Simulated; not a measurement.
# Stiffness of AgBr from strained cells

```xyz
2
Lattice="0.0000 2.8922 2.8922 2.8922 0.0000 2.8922 2.8922 2.8922 0.0000" Properties=species:S:1:pos:R:3 pbc="T T T"
Ag    0.0000    0.0000    0.0000
Br    2.8922    2.8922    2.8922
```

Atom numbers follow the list: Ag1, Br2.

Structure from Materials Project entry mp-23231 (possibly hypothetical), not relaxed further.

Level of theory: DFT, r2SCAN, all-electron LAPW, scalar-relativistic.

Numerical set-up: a Γ-centred 7×7×7 k mesh, Fermi–Dirac smearing of 0.02 eV, basis error target 1 meV/atom, no spin polarisation.

The unstrained cell is at 0.02 GPa. Large strains and very small stresses are left out. Each strain is applied once, with fractional coordinates held (clamped ions), and σ below is the change of stress, positive in tension. One finite strain gives stress–strain coefficients at this pressure with an error of the order of the strain times third-order constants, a few per cent for each per cent of strain.

Problem. Estimate the stiffness probed by this change, and the stress that it gives: z strained by -1 % at fixed volume.

Solution. σzz − σxx = -0.48 GPa and εzz − εxx = -0.0150, so C11 − C12 = (σzz − σxx)/(εzz − εxx) = 32 GPa.

Problem. Scaling the volume by 0.9750 and 1.0250 gives 1.25 GPa and -1.03 GPa. Combine this with the best C11 − C12 to estimate C11 and C12.

Solution. B = −ΔP/Δln V = 45.6 GPa = (C11 + 2 C12)/3; with C11 − C12 = 31.9 GPa, C11 = B + (2/3)(C11 − C12) = 67 GPa and C12 = B − (C11 − C12)/3 = 35 GPa.

Timing: 4 timed runs behind this (inputs of 2 atoms) needed 13 to 28 s of wall time each, on one thread of Arm Neoverse N1 (where recorded). Launch command of the longest: `dft run input.yaml --threads 1 --pin off --max-ram 2048MiB --backend cpu --events-out ev --progress --plain --runs-dir out`. Some hosts were shared with other jobs. The program was a development build.
